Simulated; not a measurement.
# SiO₂: a ladder of calculations

Cell of run 1: an entry of the Crystallography Open Database (COD), taken as it stands.

Space group P3_121 (No. 152); a = 4.7750, c = 5.3046 Å, γ = 120.00°.

```
site  Wyckoff  site symmetry       x       y       z
  Si       3b            .2.  0.4570  0.0000  0.8333
   O       6c              1  0.4080  0.2881  0.7300
```

One atom of each set is listed.

Relaxed positions (PBE, cell held):

Si (0.4551, 0.0000, 0.8333)
O (0.4031, 0.2910, 0.7335)

All runs are DFT with the program (plane waves and PAW, scalar-relativistic unless spin–orbit coupling is named, Γ-centred meshes, Fermi–Dirac smearing where given) in this cell.

Run 1: PBE, atoms as given; 420 eV, 7×7×6 k-points, smearing 0.02 eV.
Run 2: PBE, atoms relaxed; 420 eV, 7×7×6 k-points, smearing 0.02 eV.
Run 3: r2SCAN, at the relaxed atoms; 500 eV, 7×7×6 k-points, smearing 0.02 eV.
Run 4: LDA, at the relaxed atoms; 420 eV, 7×7×6 k-points, smearing 0.02 eV.
Run 5: PBEsol, at the relaxed atoms; 420 eV, 7×7×6 k-points, smearing 0.02 eV.

| run | Si V_zz (η) | O V_zz (η) |
| --- | --- | --- |
| 1 | -0.77 (0.76) | 8.58 (0.28) |
| 2 | -0.57 (0.59) | 8.73 (0.34) |
| 3 | ? | ? |
| 4 | -0.56 (0.55) | 8.47 (0.34) |
| 5 | -0.57 (0.56) | 8.53 (0.34) |

V_zz in 10²¹ V/m².

Q: Estimate the row of run 3.

A: Si: -0.57 (0.54); O: 8.61 (0.34). It lies nearest to run 5, from whose tensors on these sites it differs by 0.09 at most (largest principal value of the difference, on O). Taken one at a time, the positions of the atoms (as given or relaxed) move the tensors on these sites by up to 0.38 (largest principal value of the change, on O), the functional (between the two that differ most) by 0.26 (O).

The cell is 7 % smaller than that of α-quartz at ambient conditions, so the entry probably stands for a crystal under pressure. In runs 1, 3, 4 the atoms aren't at the calculated equilibrium (largest force 0.43, 0.33, 0.36 eV/Å). The cell isn't the equilibrium one in runs 1, 2 (calculated pressure 11, 6 GPa), and the entry's cell may itself be off.

Run times: 5 timed runs behind this (inputs of 9 atoms) took 3 to 13 s of wall time each (median 3.4 s), on 4 threads of Intel Xeon Platinum 8488C (Sapphire Rapids). Launch command: `dft run input.yaml --threads 4 --pin off --max-ram 8192MiB --backend cpu --events-out ev --progress --plain --runs-dir out`. The hosts were shared with other jobs. The program was a development build.
